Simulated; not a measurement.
# ZrS: what symmetry allows forces and stress to be

```
Zr S
1.0
     3.63247    0.00000    0.00000
     0.00000    3.63247    0.00000
     0.00000    0.00000    6.55123
Zr S
2 2
Cartesian
  0.0000 1.8162 1.3613
  1.8162 0.0000 5.1900
  0.0000 1.8162 4.4310
  1.8162 0.0000 2.1202
```

All numbers below come from an electronic-structure code, DFT PBE, scalar-relativistic, plane waves, PAW.

Settings: cutoff 420 eV, Γ-centred mesh 10×10×6 on the computed 4-atom cell, Gaussian smearing of 0.10 eV; no spin polarisation.

This distorted cell has space group P4/nmm, with 16 operations.

Problem. Without a calculation: in which directions can each atom feel a force?

Solution. A force must be left unchanged by every operation that keeps its atom in place, so it lies in the space that those operations leave fixed. Atoms that the group maps onto each other feel forces of one size.
| atom | site symmetry | operations at the site | equivalent to atom | allowed force (Cartesian) |
| --- | --- | --- | --- | --- |
| Zr1 | 4mm | 8 | 1 | along (0.00, 0.00, 1.00) |
| Zr2 | 4mm | 8 | 1 | along (0.00, 0.00, 1.00) |
| S3 | 4mm | 8 | 3 | along (0.00, 0.00, 1.00) |
| S4 | 4mm | 8 | 3 | along (0.00, 0.00, 1.00) |

That leaves 2 independent force components of 12. A relaxation in this cell that keeps the symmetry moves the atoms in these directions alone.

Problem. And the stress tensor?

Solution. It must be invariant under the point group, which leaves 2 independent components: yz, xz, xy vanish; xx = yy.

Problem. Do the computed values obey this?

Solution. Yes. Forces (eV/Å):
```
Zr1  0.000  0.000 -0.559
Zr2  0.000  0.000  0.559
S3   0.000  0.000 -0.002
S4   0.000  0.000  0.002
```

Stress (GPa, compression positive, xx yy zz yz xz xy): -11.77 -11.77 -13.03 0.00 0.00 0.00. The program imposes the same operations on density, forces and stress, so this confirms the analysis and is no independent test of the calculation.

Run time: the PBE single point behind this (4 atoms in its input) needed 3.8 s (wall time) on one thread (processor not recorded). The program was a development build.
